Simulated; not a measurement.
Runs of the program on LuH2. Symmetry: Fm-3m, No. 225, cubic system. The conventional cell has a = 5.033 Å, b = 5.033 Å, c = 5.033 Å, α = 90.00°, β = 90.00°, γ = 90.00°. Around Lu (site symmetry m-3m) lie 8 H at 2.18 Å. Around H (site symmetry -43m) lie 4 Lu at 2.18 Å.

| level | pressure (GPa) | relaxed volume (Å³/atom) |
| --- | --- | --- |
| RPBE+D3(BJ) | 0.0 | 8.70 |
| BLYP+D4 | 0.0 | (b) |
| revPBE+D4 | 0.0 | (a) |
| RPBE+D4 | 0.0 | 9.88 |
| BLYP+D3(BJ) | 0.0 | 10.06 |

Alike in all rows: task relaxation of cell and atoms; potentials or basis built-in PAW; no spin polarisation; cell relaxed; k mesh 9 × 9 × 9; cutoff (eV) 420; smearing fermi-dirac 0.05 eV.

Problem. Estimate the missing entries.

Solution. (a) 9.84; (b) 10.03.

Caveats: the plane-wave basis is chosen anew once the cell has moved, so the energies of steps on either side of that aren't comparable; the PAW data sets come from PBE, with cores solved anew for the run's functional, which leaves a small shift of forces and pressure; the volume moved by over 15 % (some runs); the volume moved by -18 % from the deposited cell, more than functionals usually miss (some runs); pairwise dispersion overbinds metals, which lowers pressure and volume (some runs).

Runs at the PBE level aren't shown here.

Wall-clock times with 3 atoms in the input: BLYP+D3(BJ) cell relaxation, 2.4 s; RPBE+D3(BJ) cell relaxation, 3 s; RPBE+D4 cell relaxation, 3.3 s; revPBE+D4 cell relaxation, 3.7 s; BLYP+D4 cell relaxation, 3.7 s. They ran on 2 threads of Intel Xeon 6975P-C (Granite Rapids). Each time covers all that its run computed. The hosts were shared with other jobs. The program was a development build.
